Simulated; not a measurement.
## A run on SnAu that went wrong

The input below was meant for crystalline SnAu, with r2SCAN, plane waves and PAW.

```yaml
crystal:
  lattice:
    - [4.3139984447, 0.0, 0.0]
    - [-2.1569992223, 3.736032245, 0.0]
    - [0.0, 0.0, 5.512]
  atoms:
    - { symbol: Sn, position: [0.3333333333, 0.6666666667, 0.25] }
    - { symbol: Sn, position: [0.6666666667, 0.3333333333, 0.75] }
    - { symbol: Au, position: [0.0, 0.0, 0.0] }
    - { symbol: Au, position: [0.0, 0.0, 0.5] }
basis:
  ecutwfc: 500
kpoints:
  mp_grid: { grid: [12, 12, 8] }
hamiltonian:
  xc: r2scan
scf:
  occupations: { method: fixed }
output:
  forces: true
  stress: true
  eigenvalues: true
```

Command:

```bash
dft run input.yaml --threads 1 --pin off --max-ram 2560MiB --backend cpu --events-out ev --progress --plain --runs-dir out
```

The program printed (HF is the Harris–Foulkes energy, dr2 the density residual in eV):

```text
Pseudopotential: Sn, paw, valence charge 14, recommended cutoff 500 eV (meta_gga)
Pseudopotential: Au, paw, valence charge 19, recommended cutoff 500 eV (meta_gga)
Crystal: 4 atoms, lattice volume = 88.838 Å³
Basis set: ecut = 500 eV, 2247 PW (Γ), exchange–correlation on 128×128×180 points (64 copies of the dense FFT grid, shifted against one another)
Bands: 40, of which v1, the nominal top of the filled ones, is band 33 counted from 1 (32 counted from 0)
Symmetry: 24 space group operations
Space group: P63/mmc (ITA 194), of the structure as read, at distance tolerance 4.5e-5 Å
k-points: 95 of 1152
PAW frozen core: Sn, regenerated for the run's functional (the file was generated under x = pbe(κ = 0.804, μ = 0.2195), c = pbe(β = 0.0667))
PAW frozen core: Au, regenerated for the run's functional (the file was generated under x = pbe(κ = 0.804, μ = 0.2195), c = pbe(β = 0.0667))
Initial density: superposition of atomic densities, corrected by the library's trained network
SCF iter   1: HF=-38403.999800 eV  Δρ=7.67e-3  dr2=6.13e-2  dr2_τ=2.23e-2
SCF iter   2: HF=-38404.022816 eV  Δρ=3.35e-3  dr2=6.37e-3  dr2_τ=2.13e-3
SCF iter   3: HF=-38404.024351 eV  Δρ=1.69e-3  dr2=2.02e-3  dr2_τ=5.71e-5
SCF iter   4: HF=-38404.024813 eV  Δρ=2.41e-4  dr2=6.56e-5  dr2_τ=1.86e-6
SCF iter   5: HF=-38404.024839 eV  Δρ=7.52e-5  dr2=6.13e-6  dr2_τ=2.35e-7
SCF iter   6: HF=-38404.024839 eV  Δρ=1.61e-5  dr2=2.79e-7  dr2_τ=1.35e-8
SCF iter   7: F=-38404.024839 eV  HF=-38404.024839 eV  Δρ=5.52e-6  dr2=3.25e-8  dr2_τ=2.70e-9
WARN: a fill by count may have filled part of one level: at k-index 19 the highest filled band, 16.036930 eV, and the lowest empty band, 16.036930 eV, stand 3.553e-15 eV apart, within the solve's uncertainty, 3.162e-4 eV. If they are one level, whatever splits it, however little, can move the result …
SCF 1 converged in 7 iterations: F = -38404.024839 eV  dr2 = 3.25e-8
SCF converged after 7 iterations
Free energy (F): -38404.024839 eV
E sigma→0 (E₀):  -38404.024839 eV
Fermi energy:    17.314610 eV
--- Forces (eV/Å), atoms counted from 1 ---
  atom   1  Sn    -0.00000000     0.00000000     0.00000000
  atom   2  Sn     0.00000000    -0.00000000     0.00000000
  atom   3  Au     0.00000000     0.00000000     0.00000000
  atom   4  Au    -0.00000000     0.00000000     0.00000000
--- Stress (GPa, compression-positive) ---
        3.742949       0.000000       0.000000
        0.000000       3.742949       0.000000
        0.000000       0.000000       3.758610
  P = ⅓ Tr σ = 3.7482 GPa (37.482 kbar)
```

Task: What is the cause?
A. Fixed occupations on a metal
B. A Hubbard U on a species that isn't in the cell
C. An atom listed twice
D. A functional's name that the program doesn't know
E. A smearing that washes the moments out

Result: A. Bands cross the Fermi level, so no fixed count of filled bands holds at every k-point. The cure is a smearing.

Fix:

```diff
 scf:
-  occupations: { method: fixed }
+  occupations: { method: gaussian, width: 0.1 }
```

The mended run converges, with no gap, a pressure of 3.44 GPa. The faulty run's energy lay 189 meV per atom higher. The faulty run also carried warnings: band overlap at count; metallic iterate.

The mended run took 43 s on 1 thread of Intel(R) Xeon(R) Platinum 8259CL CPU @ 2.50GHz (Skylake/Cascade Lake), on a shared host, peak memory 0.79 GiB.